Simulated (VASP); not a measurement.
# Ga2AsP (R3m) in VASP: a series of runs

The runs below take Ga2AsP through single point, with PBEsol.

All numbers are computed with VASP 6.6.1; they aren't measurements. Logs are shortened: lines on timing, memory, paths and dates and some standing lists are left out, and cuts for length are marked.

## Step 1: The structure

It takes space group R3m (No. 160, trigonal). Conventional cell: a = 3.930 Å, b = 3.930 Å, c = 19.252 Å, α = 90.00°, β = 90.00°, γ = 120.00°. As (site symmetry 3m) has 4 Ga at 2.42 to 2.45 Å as nearest neighbours. Ga (site symmetry 3m) is surrounded by 1 P at 2.36 Å and 3 As at 2.42 Å. Ga (site symmetry 3m) is surrounded by 3 P at 2.39 Å and 1 As at 2.45 Å. P (site symmetry 3m) has 4 Ga at 2.36 to 2.39 Å as nearest neighbours.

The cell comes from a database or a generator and needn't be the stable form of this composition.

## Step 2: Single point, PBEsol

Input file INCAR:

```
PREC = Accurate ; ENCUT = 460
EDIFF = 1E-6 ; ISMEAR = 0
SIGMA = 0.1 ; LREAL = Auto
LASPH = True ; NELM = 100
ALGO = Normal ; ISIF = 2
LWAVE = False ; LCHARG = False
GGA = PS ; ADDGRID = False
```

Input file KPOINTS:

```
regular mesh
0
Gamma
  6 6 6
```

Input file POSCAR:

```
Ga2AsP
1.0
    1.9651094380      1.1345564630      6.4172648725
   -1.9651094380      1.1345564630      6.4172648725
    0.0000000000     -2.2691129260      6.4172648725
As Ga P
1 2 1
Direct
    0.8878140000      0.8587490000      0.8719230000
    0.5139120000      0.4620610000      0.5269520000
    0.0102050000      0.0016220000      0.0001780000
    0.3712030000      0.3707640000      0.3937200000
```

Potentials or basis: VASP PAW PBE potentials, release 64 (As, Ga_d, P).

Run with:

```sh
cat potpaw_PBE.64/As/POTCAR potpaw_PBE.64/Ga_d/POTCAR potpaw_PBE.64/P/POTCAR > POTCAR
mpirun -np 1 vasp_std > vasp.out
```

OUTCAR:

```text
PREC = Accurate
   ENCUT = 460
   EDIFF = 1E-6
   ISMEAR = 0
   LREAL = Auto
   LASPH = True
   NELM = 100
   ISIF = 2
   GGA = PS

 Found    112 irreducible k-points:

 Following reciprocal coordinates:
            Coordinates               Weight
  0.000000  0.000000  0.000000      1.000000
  0.166667  0.000000 -0.000000      2.000000
  0.000000  0.166667 -0.000000      2.000000
 -0.000000 -0.000000  0.166667      2.000000
  0.333333  0.000000  0.000000      2.000000
  0.000000  0.333333  0.000000      2.000000
   k-points           NKPTS =    112   k-points in BZ     NKDIM =    112   number of bands    NBANDS=     22
   number of dos      NEDOS =    301   number of ions     NIONS =      4
   total plane-waves  NPLWV = 110592
   dimension x,y,z NGX =    48 NGY =   48 NGZ =   48
   dimension x,y,z NGXF=    96 NGYF=   96 NGZF=   96
   ions per type =               1   2   1
   NGX,Y,Z   is equivalent  to a cutoff of  11.72, 11.72, 11.72 a.u.
   NGXF,Y,Z  is equivalent  to a cutoff of  23.45, 23.45, 23.45 a.u.
 SYSTEM =  unknown system
   PREC   = accura    normal or accurate (medium, high low for compatibility)
   ISTART =      0    job   : 0-new  1-cont  2-samecut
   ICHARG =      2    charge: 1-file 2-atom 10-const
   ISPIN  =      1    spin polarized calculation?
   LNONCOLLINEAR =      F non collinear calculations
   LSORBIT =      F    spin-orbit coupling
   LASPH  =      T    aspherical Exc in radial PAW
   ENCUT  =  460.0 eV  33.81 Ry    5.81 a.u.  11.90 11.90 11.90*2*pi/ulx,y,z
   NELM   =    100;   NELMIN=  2; NELMDL= -5     # of ELM steps
   EDIFF  = 0.1E-05   stopping-criterion for ELM
   LREAL  =      T    real-space projection
   EDIFFG = 0.1E-04   stopping-criterion for IOM
   NSW    =      0    number of steps for IOM
   IBRION =     -1    ionic relax: 0-MD 1-quasi-New 2-CG
   NFREE  =      0    steps in history (QN), initial steepest desc. (CG)
   ISIF   =      2    stress and relaxation
   ISYM   =      2    0-nonsym 1-usesym 2-fastsym
   POTIM  = 0.5000    time-step for ionic-motion
   TEBEG  =    0.0;   TEEND  =   0.0 temperature during run
   PSTRESS=    0.0 pullay stress
   NELECT =      36.0000    total number of electrons
   NUPDOWN=      -1.0000    fix difference up-down
   EMIN   =  10.00;   EMAX   =-10.00  energy-range for DOS
   EFERMI =   0.00;   METHOD = LEGACY
   ISMEAR =     0;   SIGMA  =   0.10  broadening in eV -4-tet -1-fermi 0-gaus
   EFERMI_NEDOS =   21; number of points for ismear=-14 and -15
   IALGO  =     38    algorithm
   IMIX   =      4    mixing-type and parameters
     AMIX     =   0.40;   BMIX     =  1.00
     AMIX_MAG =   1.60;   BMIX_MAG =  1.00
  volume/ion in A,a.u.               =      21.46       144.83
  Fermi-wavevector in a.u.,A,eV,Ry     =   1.225381  2.315633 20.429929  1.501557
  Thomas-Fermi vector in A             =   2.360421
   LORBIT       =      0    0 simple, 1 ext, 2 COOP (PROOUT), +10 PAW based schemes
   GGA     = PS    functional components
   LHFCALC =     F    Hartree Fock is set to
   AEXX    =    0.0000 exact exchange contribution
   IVDW    =     0    specifies the selected vdW correction
   LEPSILON=     F    determine dielectric tensor
   LRPA    =     F    only Hartree local field effects (RPA)
 non-spin polarized calculation
 Gauss-broadening in eV      SIGMA  =   0.10
  energy-cutoff  :      460.00
  volume of cell :       85.84
 maximum number of plane-waves:      1942
   NGX = 23   NGY = 23   NGZ = 23

 number of electron      36.0000000 magnetization

 Free energy of the ion-electron system (eV)
  ---------------------------------------------------
  ext. energy  EPLUGINS =         0.00000000
  ---------------------------------------------------
  free energy    TOTEN  =       -18.82027558 eV

  energy without entropy =      -18.82027558  energy(sigma->0) =      -18.82027558

 E-fermi :   4.7154     XC(G=0):  -9.8796

 val. band max:        4.2645286039   @ k =   0.0000   0.0000   0.0000
 cond. band min:       5.2036780623   @ k =   0.0000   0.0000   0.0000
 fundamental gap:      0.9391494585
 Fermi energy:         4.7154462220

 k-point     1 :       0.0000    0.0000    0.0000
  band No.  band energies     occupation
      1     -10.6573      2.00000
      2     -10.5877      2.00000
      3     -10.5669      2.00000
      4     -10.5121      2.00000
      5     -10.4992      2.00000
      6     -10.4916      2.00000
      7     -10.4725      2.00000
      8     -10.4653      2.00000
      9     -10.4154      2.00000
     10     -10.4096      2.00000
     11      -8.5317      2.00000
     12      -6.5408      2.00000
     13      -2.4000      2.00000
     14       2.8622      2.00000
     15       2.9984      2.00000
     16       3.9932      2.00000
     17       4.2571      2.00000
     18       4.2645      2.00000
     19       5.2037      0.00000
     20       5.3267      0.00000
     21       7.7996      0.00000
     22       7.8534      0.00000

 k-point     2 :       0.1667    0.0000   -0.0000
  band No.  band energies     occupation
      1     -10.6623      2.00000
      2     -10.5891      2.00000
      3     -10.5642      2.00000
      4     -10.5135      2.00000
      5     -10.4948      2.00000
      6     -10.4917      2.00000
      7     -10.4718      2.00000
      8     -10.4658      2.00000
      9     -10.4185      2.00000
     10     -10.4092      2.00000
     11      -8.2209      2.00000
     12      -6.3370      2.00000
     13      -2.2218      2.00000
     14       1.2736      2.00000
     15       1.8719      2.00000
     16       2.6187      2.00000
     17       3.4433      2.00000
     18       3.7172      2.00000
     19       6.4665      0.00000
     20       6.6909      0.00000
     21       7.5377      0.00000
     22       8.5104      0.00000

 k-point     3 :       0.0000    0.1667   -0.0000
  band No.  band energies     occupation
      1     -10.6627      2.00000
      2     -10.5927      2.00000
      3     -10.5574      2.00000
      4     -10.5128      2.00000
      5     -10.4961      2.00000
      6     -10.4915      2.00000
      7     -10.4732      2.00000
      8     -10.4645      2.00000
      9     -10.4187      2.00000
     10     -10.4091      2.00000
     11      -8.2186      2.00000
     12      -6.3303      2.00000
     13      -2.2341      2.00000
     14       1.1747      2.00000
     15       1.8048      2.00000
     16       2.6869      2.00000
     17       3.5509      2.00000
     18       3.7101      2.00000
     19       6.4939      0.00000
     20       6.7659      0.00000
     21       7.5187      0.00000
     22       8.6076      0.00000

 k-point     4 :      -0.0000   -0.0000    0.1667
  band No.  band energies     occupation
      1     -10.6643      2.00000
      2     -10.5827      2.00000
      3     -10.5721      2.00000
      4     -10.5143      2.00000
      5     -10.4986      2.00000
      6     -10.4871      2.00000
      7     -10.4736      2.00000
      8     -10.4615      2.00000
      9     -10.4144      2.00000
     10     -10.4134      2.00000
     11      -8.2232      2.00000
     12      -6.3324      2.00000
     13      -2.2225      2.00000
     14       1.2664      2.00000
     15       1.9272      2.00000
     16       2.5881      2.00000
     17       3.4128      2.00000
     18       3.7143      2.00000
     19       6.5408      0.00000
     20       6.6270      0.00000
     21       7.5659      0.00000
     22       8.6406      0.00000

 k-point     5 :       0.3333    0.0000    0.0000
  band No.  band energies     occupation
      1     -10.6804      2.00000
      2     -10.6001      2.00000
      3     -10.5484      2.00000
      4     -10.5153      2.00000
      5     -10.4979      2.00000
      6     -10.4845      2.00000
      7     -10.4659      2.00000
      8     -10.4611      2.00000
      9     -10.4250      2.00000
     10     -10.4043      2.00000
     11      -7.3693      2.00000
     12      -5.9267      2.00000
     13      -2.2288      2.00000
     14      -0.4943      2.00000
     15       0.1199      2.00000
     16       2.0908      2.00000
     17       2.3892      2.00000
     18       2.5650      2.00000
     19       6.2758      0.00000
     20       6.6783      0.00000
     21       8.0380      0.00000
     22       9.6990      0.00000

 k-point     6 :       0.0000    0.3333    0.0000
  band No.  band energies     occupation
      1     -10.6822      2.00000
      2     -10.6010      2.00000
      3     -10.5375      2.00000
      4     -10.5156      2.00000
      5     -10.5006      2.00000
      6     -10.4852      2.00000
      7     -10.4656      2.00000
      8     -10.4596      2.00000
      9     -10.4251      2.00000
     10     -10.4046      2.00000
     11      -7.3546      2.00000
     12      -5.8983      2.00000
     13      -2.3236      2.00000
     14      -0.6029      2.00000
     15       0.1003      2.00000
     16       2.1385      2.00000
     17       2.4237      2.00000
     18       2.6191      2.00000
     19       6.3668      0.00000
     20       6.8118      0.00000
     21       7.9908      0.00000
     22       9.7727      0.00000

 [... further k-points ...]

------------------------ aborting loop because EDIFF is reached ----------------------------------------

  FORCE on cell =-STRESS in cart. coord.  units (eV):
  Direction    XX          YY          ZZ          XY          YZ          ZX
  --------------------------------------------------------------------------------------
  -------------------------------------------------------------------------------------
  Total        0.9321061      0.0004766     -0.6893904     -0.5057880     -0.1996809      0.3724097
  in kB       17.3964990      0.0088955    -12.8665397     -9.4398478     -3.7267737      6.9505227
  external PRESSURE =       1.5129516 kB  Pullay stress =       0.0000000 kB

 VOLUME and BASIS-vectors are now :
 -----------------------------------------------------------------------------
  energy-cutoff  :      460.00
  volume of cell :       85.84
      direct lattice vectors                 reciprocal lattice vectors
     1.965109438  1.134556463  6.417264872     0.254438756  0.146900284  0.051943209
    -1.965109438  1.134556463  6.417264872    -0.254438756  0.146900284  0.051943209
     0.000000000 -2.269112926  6.417264872     0.000000000 -0.293800568  0.051943209

 POSITION                                       TOTAL-FORCE (eV/Angst)
 -----------------------------------------------------------------------------------
      0.05712      0.00308     16.80352         0.568991     -0.945744      1.088068
      0.10189     -0.08842      9.64467        -0.639204      0.933999     -0.588806
      0.01687      0.01301      0.07704        -0.105744     -0.536541     -0.133550
      0.00086     -0.05159      7.28800         0.175956      0.548286     -0.365712
 -----------------------------------------------------------------------------------
    total drift:                                0.001658     -0.001631     -0.002545

  FREE ENERGIE OF THE ION-ELECTRON SYSTEM (eV)
  ---------------------------------------------------
  free  energy   TOTEN  =       -18.8202755760 eV

  energy  without entropy=      -18.8202755760  energy(sigma->0) =      -18.82027558
```

It took 6.9 min on 1 thread of Intel Xeon 6975P-C (Granite Rapids), shared host; peak memory 0.36 GiB.

The run converged, but some of its settings lie outside the range that counts as converged, so its numbers aren't taken as properties of the crystal.

What came out:

- Free energy: -18.8203 eV
- Pressure: 0.2 GPa
- Largest force: 1.550 eV/Å
- Band gap on the k mesh: 0.94 eV, direct

Caveat: the PAW data sets were made with another functional, which shifts forces and pressure a little.

## Step 3: Single point, PBEsol

Input file INCAR:

```
PREC = Accurate ; ENCUT = 460
EDIFF = 0.01 ; ISMEAR = 0
SIGMA = 0.1 ; LREAL = False
LASPH = True ; NELM = 100
ALGO = Normal ; ISIF = 2
LWAVE = False ; LCHARG = False
GGA = PS ; ADDGRID = False
```

KPOINTS is that of step 2.

Input file POSCAR:

```
Ga2AsP
1.0
    1.9651094380      1.1345564630      6.4172648725
   -1.9651094380      1.1345564630      6.4172648725
    0.0000000000     -2.2691129260      6.4172648725
As Ga P
1 2 1
Direct
    0.8750665300      0.8750665300      0.8750665300
    0.4975089600      0.4975089600      0.4975089600
    0.0024443000      0.0024443000      0.0024443000
    0.3749802200      0.3749802200      0.3749802200
```

Potentials or basis: VASP PAW PBE potentials, release 64 (As, Ga_d, P).

Run with:

```sh
cat potpaw_PBE.64/As/POTCAR potpaw_PBE.64/Ga_d/POTCAR potpaw_PBE.64/P/POTCAR > POTCAR
mpirun -np 1 vasp_std > vasp.out
```

Wall time 31 s (1 thread of Intel Xeon 6975P-C (Granite Rapids), shared host); peak memory 0.34 GiB.

The run converged, but some of its settings lie outside the range that counts as converged, so its numbers aren't taken as properties of the crystal.

What came out:

```
Free energy            : -18.9527 eV
Pressure               : -8.5 GPa
Largest force          : 0.023 eV/Å
Band gap on the k mesh : 0.92 eV, direct
```

Caveat: the PAW data sets were made with another functional, which shifts forces and pressure a little.

## Step 4: The reference run

An earlier run on the cell as given: functional PBE; potentials or basis VASP PAW PBE potentials, release 64 (As, Ga_d, P); cutoff 520 eV; k mesh 8 × 8 × 8; occupations fermi-dirac, width 0.05 eV; no spin polarisation.

* Pressure: 2.7 GPa
* Largest force: 0.054 eV/Å
* Band gap on the k mesh: 0.99 eV, direct
